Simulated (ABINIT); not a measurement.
# CdTe (F-43m) in ABINIT: further runs, part 2 of 2

ABINIT 10.8.3 (patched build). The steps go on from the part before.

## (4) Equation of state, revPBE+D3

Contents of run.abi:

```
# Datasets: one volume each
ndtset 7
getwfk -1
scalecart1 3*0.9795861087
scalecart2 3*0.9864848297
scalecart3 3*0.9932883884
scalecart4 3*1.0000000000
scalecart5 3*1.0066227096
scalecart6 3*1.0131594038
scalecart7 3*1.0196128224

# Pseudopotentials
pp_dirpath "./"
pseudos "Te.GGA_PBE-JTH.xml, Cd.GGA_PBE-JTH.xml"

# Structure
acell 3*1.0 Angstrom
rprim
     0.0000000000     3.2050000000     3.2050000000
     3.2050000000     0.0000000000     3.2050000000
     3.2050000000     3.2050000000     0.0000000000
ntypat 2
znucl 52 48
natom 2
typat 1 2
xred
     0.7500000000     0.7500000000     0.7500000000
     0.0000000000     0.0000000000     0.0000000000

# Plane-wave basis
ecut 17.0
pawecutdg 34.0

# k points
kptopt 1
ngkpt 7 7 7
nshiftk 1
shiftk 0.0 0.0 0.0

# Exchange and correlation
ixc 14
vdw_xc 6

# Bands and occupations
nband 13
occopt 3
tsmear 0.05 eV

# SCF cycle
nstep 100
tolvrs 1.0e-9

# Output
iomode 3
prtwf 1
prtden 0
prteig 0
prtebands 0
enunit 1
```

Potentials or basis: JTH PAW PBE v2.0.

Launch:

```console
$ abinit run.abi > log 2>&1
```

run.abo:

```text
.Version 10.8.3 of ABINIT
 DATASET    1 : space group F-4 3 m (#216); Bravais cF (face-center cubic)
================================================================================
 Values of the parameters that define the memory need for DATASET  1.
     intxc =       0    ionmov =       0      iscf =      17    lmnmax =      18
     lnmax =       6     mgfft =      32  mpssoang =       3    mqgrid =    3001
     natom =       2  nloc_mem =       2    nspden =       1   nspinor =       1
    nsppol =       1      nsym =      24    n1xccc =       1    ntypat =       2
    occopt =       3   xclevel =       2
       mpw =        1416          nfft =       32768          nkpt =          20
 PAW method is used; the additional fine FFT grid is defined by:
   mgfftf=        48    nfftf =    110592
================================================================================
================================================================================
[... 71 lines left out ...]
 DATASET    7 : space group F-4 3 m (#216); Bravais cF (face-center cubic)
================================================================================
 Values of the parameters that define the memory need for DATASET  7.
     intxc =       0    ionmov =       0      iscf =      17    lmnmax =      18
     lnmax =       6     mgfft =      36  mpssoang =       3    mqgrid =    3001
     natom =       2  nloc_mem =       2    nspden =       1   nspinor =       1
    nsppol =       1      nsym =      24    n1xccc =       1    ntypat =       2
    occopt =       3   xclevel =       2
       mpw =        1600          nfft =       46656          nkpt =          20
 PAW method is used; the additional fine FFT grid is defined by:
   mgfftf=        48    nfftf =    110592
================================================================================
================================================================================

--------------------------------------------------------------------------------
------------- Echo of variables that govern the present computation ------------
--------------------------------------------------------------------------------
 -outvars: echo values of preprocessed input variables --------
            acell      1.8897261259E+00  1.8897261259E+00  1.8897261259E+00 Bohr
              amu      1.27600000E+02  1.12411000E+02
             ecut      1.70000000E+01 Hartree
           enunit           1
           getwfk          -1
              ixc          14
           jdtset        1    2    3    4    5    6    7
[... 148 lines left out ...]
 Spheres core radius: rc_sph= 2.50233826
 Shapefunction is BESSEL type: shapef(r,l)=aa(1,l)*jl(q(1,l)*r)+aa(2,l)*jl(q(2,l)*r)
 Radius for shape functions =  2.31074885
 Compensation charge density is not taken into account in XC energy/potential

   2.44797133E+03                                ecore*ucvol(ha*bohr**3)
--------------------------------------------------------------------------------

[... 1276 lines left out ...]
-Cartesian components of stress tensor (GPa)         [Pressure= -6.4887E-01 GPa]
- sigma(1 1)=  6.48869945E-01  sigma(3 2)=  0.00000000E+00
- sigma(2 2)=  6.48869945E-01  sigma(3 1)=  0.00000000E+00
- sigma(3 3)=  6.48869945E-01  sigma(2 1)=  0.00000000E+00

== END DATASET(S) ==============================================================
================================================================================

 -outvars: echo values of variables after computation  --------
            acell      1.8897261259E+00  1.8897261259E+00  1.8897261259E+00 Bohr
           etotal1    -5.5861487120E+01
           etotal2    -5.5862992532E+01
           etotal3    -5.5864132225E+01
           etotal4    -5.5864929735E+01
           etotal5    -5.5865418367E+01
           etotal6    -5.5865664345E+01
           etotal7    -5.5865656777E+01
            fcart1    -0.0000000000E+00 -0.0000000000E+00 -0.0000000000E+00
                      -0.0000000000E+00 -0.0000000000E+00 -0.0000000000E+00
            fcart2    -0.0000000000E+00 -0.0000000000E+00 -0.0000000000E+00
                      -0.0000000000E+00 -0.0000000000E+00 -0.0000000000E+00
            fcart3    -0.0000000000E+00 -0.0000000000E+00 -0.0000000000E+00
                      -0.0000000000E+00 -0.0000000000E+00 -0.0000000000E+00
            fcart4    -0.0000000000E+00 -0.0000000000E+00 -0.0000000000E+00
                      -0.0000000000E+00 -0.0000000000E+00 -0.0000000000E+00
            fcart5    -8.2810762295E-30 -2.7603587432E-30  1.3801793716E-29
                       8.2810762295E-30  2.7603587432E-30 -1.3801793716E-29
[... 38 lines left out ...]
                       0.0000000000E+00  0.0000000000E+00  0.0000000000E+00
           xangst1     4.7093602176E+00  4.7093602176E+00  4.7093602176E+00
                       0.0000000000E+00  0.0000000000E+00  0.0000000000E+00
           xangst2     4.7425258188E+00  4.7425258188E+00  4.7425258188E+00
                       0.0000000000E+00  0.0000000000E+00  0.0000000000E+00
           xangst3     4.7752339272E+00  4.7752339272E+00  4.7752339272E+00
                       0.0000000000E+00  0.0000000000E+00  0.0000000000E+00
           xangst4     4.8075000000E+00  4.8075000000E+00  4.8075000000E+00
                       0.0000000000E+00  0.0000000000E+00  0.0000000000E+00
           xangst5     4.8393386764E+00  4.8393386764E+00  4.8393386764E+00
                       0.0000000000E+00  0.0000000000E+00  0.0000000000E+00
           xangst6     4.8707638338E+00  4.8707638338E+00  4.8707638338E+00
                       0.0000000000E+00  0.0000000000E+00  0.0000000000E+00
           xangst7     4.9017886437E+00  4.9017886437E+00  4.9017886437E+00
                       0.0000000000E+00  0.0000000000E+00  0.0000000000E+00
             xred      7.5000000000E-01  7.5000000000E-01  7.5000000000E-01
                       0.0000000000E+00  0.0000000000E+00  0.0000000000E+00
 Calculation completed.
```

What came out:

```yaml
Equilibrium_volume: 34.56 Å³/atom
Bulk_modulus: 39 GPa
Pressure_derivative_of_the_bulk_modulus: "5.1 (rough: it moves with the points fitted)"
```

Energy against volume, from the lowest point:
```csv
volume (Å³/atom),energy (meV/atom)
30.947,56.83
31.605,36.35
32.263,20.85
32.922,9.99
33.580,3.35
34.239,0.00
34.897,0.10
```

Caveat: the cutoff is too short for stress, so the log's stress isn't used; pressures at fixed basis lie under the slope of the energies; the PAW data sets were made with another functional, which shifts forces and pressure a little. The run has no spin-orbit coupling, so splittings on Te are missing.

## (5) Equation of state, PBE

Edit run.abi of step 4 so:

```diff
@@ -30,4 +30,4 @@
 # Plane-wave basis
-ecut 17.0
-pawecutdg 34.0
+ecut 12.0
+pawecutdg 24.0
 
@@ -40,4 +40,3 @@
 # Exchange and correlation
-ixc 14
-vdw_xc 6
+ixc 11
 
@@ -46,3 +45,3 @@
 occopt 3
-tsmear 0.05 eV
+tsmear 0.00183747
 
@@ -58,2 +57 @@
 prtebands 0
-enunit 1
```

Launch:

```console
$ abinit run.abi > log 2>&1
```

It converged, with:

```
Equilibrium volume : 36.44 Å³/atom (rough: see the caveat)
Bulk modulus       : 32 GPa (rough)
```

Energy against volume, from the lowest point:
| volume (Å³/atom) | energy (meV/atom) |
| --- | --- |
| 30.947 | 113.68 |
| 31.605 | 82.61 |
| 32.263 | 55.78 |
| 32.922 | 36.60 |
| 33.580 | 19.61 |
| 34.239 | 8.54 |
| 34.897 | 0.00 |

Caveat: the cutoff is too short for stress, so the log's stress isn't used; pressures at fixed basis lie under the slope of the energies; the fit is doubtful: noisy points or a state that changes with volume; the minimum lies near or beyond the end of the volumes run.

## (6) Equation of state, WC

Edit run.abi of step 5 so:

```diff
@@ -1,2 +1 @@
-# Datasets: one volume each
 ndtset 7
@@ -11,3 +10,2 @@
 
-# Pseudopotentials
 pp_dirpath "./"
@@ -15,3 +13,2 @@
 
-# Structure
 acell 3*1.0 Angstrom
@@ -29,7 +26,5 @@
 
-# Plane-wave basis
-ecut 12.0
-pawecutdg 24.0
+ecut 17.0
+pawecutdg 34.0
 
-# k points
 kptopt 1
@@ -39,11 +34,8 @@
 
-# Exchange and correlation
-ixc 11
+ixc 23
 
-# Bands and occupations
 nband 13
 occopt 3
-tsmear 0.00183747
+tsmear 0.05 eV
 
-# SCF cycle
 nstep 100
@@ -51,3 +43,2 @@
 
-# Output
 iomode 3
@@ -57 +48,2 @@
 prtebands 0
+enunit 2
```

Potentials or basis: JTH PAW PBE v2.0.

Launch:

```console
$ abinit run.abi > log 2>&1
```

run.abo:

```text
.Version 10.8.3 of ABINIT
 DATASET    1 : space group F-4 3 m (#216); Bravais cF (face-center cubic)
================================================================================
 Values of the parameters that define the memory need for DATASET  1.
     intxc =       0    ionmov =       0      iscf =      17    lmnmax =      18
     lnmax =       6     mgfft =      32  mpssoang =       3    mqgrid =    3001
     natom =       2  nloc_mem =       2    nspden =       1   nspinor =       1
    nsppol =       1      nsym =      24    n1xccc =       1    ntypat =       2
    occopt =       3   xclevel =       2
       mpw =        1416          nfft =       32768          nkpt =          20
 PAW method is used; the additional fine FFT grid is defined by:
   mgfftf=        48    nfftf =    110592
================================================================================
================================================================================
[... 71 lines left out ...]
 DATASET    7 : space group F-4 3 m (#216); Bravais cF (face-center cubic)
================================================================================
 Values of the parameters that define the memory need for DATASET  7.
     intxc =       0    ionmov =       0      iscf =      17    lmnmax =      18
     lnmax =       6     mgfft =      36  mpssoang =       3    mqgrid =    3001
     natom =       2  nloc_mem =       2    nspden =       1   nspinor =       1
    nsppol =       1      nsym =      24    n1xccc =       1    ntypat =       2
    occopt =       3   xclevel =       2
       mpw =        1600          nfft =       46656          nkpt =          20
 PAW method is used; the additional fine FFT grid is defined by:
   mgfftf=        48    nfftf =    110592
================================================================================
================================================================================

--------------------------------------------------------------------------------
------------- Echo of variables that govern the present computation ------------
--------------------------------------------------------------------------------
 -outvars: echo values of preprocessed input variables --------
            acell      1.8897261259E+00  1.8897261259E+00  1.8897261259E+00 Bohr
              amu      1.27600000E+02  1.12411000E+02
             ecut      1.70000000E+01 Hartree
           enunit           2
           getwfk          -1
              ixc          23
           jdtset        1    2    3    4    5    6    7
[... 147 lines left out ...]
 Spheres core radius: rc_sph= 2.50233826
 Shapefunction is BESSEL type: shapef(r,l)=aa(1,l)*jl(q(1,l)*r)+aa(2,l)*jl(q(2,l)*r)
 Radius for shape functions =  2.31074885
 Compensation charge density is not taken into account in XC energy/potential

   2.44797133E+03                                ecore*ucvol(ha*bohr**3)
--------------------------------------------------------------------------------

[... 1377 lines left out ...]
-Cartesian components of stress tensor (GPa)         [Pressure= -9.5775E-01 GPa]
- sigma(1 1)=  9.57746669E-01  sigma(3 2)=  0.00000000E+00
- sigma(2 2)=  9.57746669E-01  sigma(3 1)=  0.00000000E+00
- sigma(3 3)=  9.57746669E-01  sigma(2 1)=  0.00000000E+00

== END DATASET(S) ==============================================================
================================================================================

 -outvars: echo values of variables after computation  --------
            acell      1.8897261259E+00  1.8897261259E+00  1.8897261259E+00 Bohr
           etotal1    -5.5946750623E+01
           etotal2    -5.5948197360E+01
           etotal3    -5.5949271596E+01
           etotal4    -5.5949997529E+01
           etotal5    -5.5950407973E+01
           etotal6    -5.5950565134E+01
           etotal7    -5.5950461440E+01
            fcart1    -0.0000000000E+00 -0.0000000000E+00 -0.0000000000E+00
                      -0.0000000000E+00 -0.0000000000E+00 -0.0000000000E+00
            fcart2    -5.2813276631E-31 -3.5208851088E-31  1.2323097881E-30
                       5.2813276631E-31  3.5208851088E-31 -1.2323097881E-30
            fcart3     3.4967687003E-31  3.4967687003E-31 -1.0490306101E-30
                      -3.4967687003E-31 -3.4967687003E-31  1.0490306101E-30
            fcart4    -1.7366498735E-31 -8.6832493673E-32  3.4732997469E-31
                       1.7366498735E-31  8.6832493673E-32 -3.4732997469E-31
            fcart5    -0.0000000000E+00 -0.0000000000E+00 -0.0000000000E+00
                      -0.0000000000E+00 -0.0000000000E+00 -0.0000000000E+00
[... 38 lines left out ...]
                       0.0000000000E+00  0.0000000000E+00  0.0000000000E+00
           xangst1     4.7093602176E+00  4.7093602176E+00  4.7093602176E+00
                       0.0000000000E+00  0.0000000000E+00  0.0000000000E+00
           xangst2     4.7425258188E+00  4.7425258188E+00  4.7425258188E+00
                       0.0000000000E+00  0.0000000000E+00  0.0000000000E+00
           xangst3     4.7752339272E+00  4.7752339272E+00  4.7752339272E+00
                       0.0000000000E+00  0.0000000000E+00  0.0000000000E+00
           xangst4     4.8075000000E+00  4.8075000000E+00  4.8075000000E+00
                       0.0000000000E+00  0.0000000000E+00  0.0000000000E+00
           xangst5     4.8393386764E+00  4.8393386764E+00  4.8393386764E+00
                       0.0000000000E+00  0.0000000000E+00  0.0000000000E+00
           xangst6     4.8707638338E+00  4.8707638338E+00  4.8707638338E+00
                       0.0000000000E+00  0.0000000000E+00  0.0000000000E+00
           xangst7     4.9017886437E+00  4.9017886437E+00  4.9017886437E+00
                       0.0000000000E+00  0.0000000000E+00  0.0000000000E+00
             xred      7.5000000000E-01  7.5000000000E-01  7.5000000000E-01
                       0.0000000000E+00  0.0000000000E+00  0.0000000000E+00
 Calculation completed.
```

Results:

```yaml
Equilibrium_volume: 34.29 Å³/atom
Bulk_modulus: 42 GPa
Pressure_derivative_of_the_bulk_modulus: 4.8
```

Energy against volume, from the lowest point:
```tsv
volume (Å³/atom)	energy (meV/atom)
30.947	51.90
31.605	32.22
32.263	17.60
32.922	7.72
33.580	2.14
34.239	0.00
34.897	1.41
```

Caveat: the cutoff is too short for stress, so the log's stress isn't used; pressures at fixed basis lie under the slope of the energies; the PAW data sets were made with another functional, which shifts forces and pressure a little.

## (7) Overview

| level | potentials or basis | cutoff (eV) | fine-grid cutoff | V0 of scaled cells (Å³/atom) | B0 (GPa) |
| --- | --- | --- | --- | --- | --- |
| revPBE | JTH PAW PBE v2.0 | 463 | 925.187 eV | - | - |
| LDA-Teter | JTH PAW LDA v2.0 | 463 | 925.187 eV | 33.02 | 46 |
| revPBE+D3 | JTH PAW PBE v2.0 | 463 | 925.187 eV | 34.56 | 39 |
| PBE | JTH PAW PBE v2.0 | 327 | 653.073 eV | - | - |
| WC | JTH PAW PBE v2.0 | 463 | 925.187 eV | 34.29 | 42 |

Alike in all rows: task equation of state; no spin polarisation; cell as given; k mesh 7 × 7 × 7; smearing fermi-dirac 0.05 eV.

Caveats: pressures at fixed basis lie under the slope of the energies; the PAW data sets were made with another functional, which shifts forces and pressure a little (some runs); the minimum lies near or beyond the end of the volumes run (some runs); the fit is doubtful: noisy points or a state that changes with volume (some runs).

Total energies depend on the potentials used, so only differences within one code and one set of settings carry meaning.

## (8) Against experiment

Step 3. Measured bulk modulus of CdTe: 42 GPa (powder; quoted in “Multiscale insight into the Cd1-xZnxTe vibrational-mechanical properties -- High-pressure experiments and ab initio calculations”, 2023, arxiv:2306.14539). This calculation gives 46 GPa (+10.2 %). The fit is for a static lattice scaled at fixed shape and fixed fractional positions.

Step 4. Against the measured bulk modulus of CdTe, 42 GPa (powder; quoted in “Multiscale insight into the Cd1-xZnxTe vibrational-mechanical properties -- High-pressure experiments and ab initio calculations”, 2023, arxiv:2306.14539), the calculated 39 GPa is off by -7.9 %. The fit is for a static lattice scaled at fixed shape and fixed fractional positions.

Step 6. Measured bulk modulus of CdTe: 42 GPa (powder; quoted in “Multiscale insight into the Cd1-xZnxTe vibrational-mechanical properties -- High-pressure experiments and ab initio calculations”, 2023, arxiv:2306.14539). This calculation gives 42 GPa (-0.4 %). The fit is for a static lattice scaled at fixed shape and fixed fractional positions.
